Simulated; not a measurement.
The system is CaAs2Pd2.

```
Pd As Ca
1.0
    -2.15490    2.15490    5.11336
     2.15490   -2.15490    5.11336
     2.15490    2.15490   -5.11336
Pd As Ca
2 2 1
Direct
  0.25000 0.75000 0.50000
  0.75000 0.25000 0.50000
  0.62025 0.62025 0.00000
  0.37975 0.37975 0.00000
  0.00000 0.00000 0.00000
```

The cell is a database's computed one.

```yaml
Program: an electronic-structure code
Task: relaxation of cell and atoms
Functional: PBE
Dispersion: D3(BJ)
Potentials_or_basis: built-in PAW
Cutoff: "420 eV (not typed: the program's choice for these potentials)"
k_mesh: 9 × 9 × 9
Occupations: fermi-dirac, width 0.05 eV
Spin: no spin polarisation
```

At the start: volume 19.00 Å³/atom.

**Question.** Where does the relaxation end?

**Answer.** It ends after 5 steps and the volume is 18.55 Å³/atom (-2.4 %); space group I4/mmm (No. 139, to 0.05 Å).

The path:
| step | energy change (eV) | largest force (eV/Å) | volume (Å³) |
| --- | --- | --- | --- |
| 1 | 0.0000 | 0.0045 | 94.98 |
| 2 | -0.0157 | 0.0895 | 92.47 |
| 3 | -0.0163 | 0.0164 | 92.76 |
| 4 | -0.0163 | 0.0012 | 92.74 |
| 5 | -0.0158 | 0.0013 | 92.74 |

Final structure:
```
Pd As Ca
1.0
    -2.13493    2.13493    5.08684
     2.13493   -2.13493    5.08684
     2.13493    2.13493   -5.08684
Pd As Ca
2 2 1
Direct
  0.25000 0.75000 0.50000
  0.75000 0.25000 0.50000
  0.61933 0.61933 0.00000
  0.38067 0.38067 0.00000
  0.00000 0.00000 0.00000
```

Caveat: the plane-wave basis is chosen anew once the cell has moved, so the energies of steps on either side of that aren't comparable; pairwise dispersion overbinds metals, which lowers pressure and volume.

The PBE+D3(BJ) cell relaxation behind this (5 atoms in its input) took 20 s (wall time) on 2 threads of Intel Xeon 6975P-C (Granite Rapids), with a peak memory of 0.72 GiB. Launch command: `dft run input.yaml --threads 2 --pin off --max-ram 5632MiB --backend cpu --events-out ev --progress --plain --runs-dir out`. The host was shared, and the program was a development build.
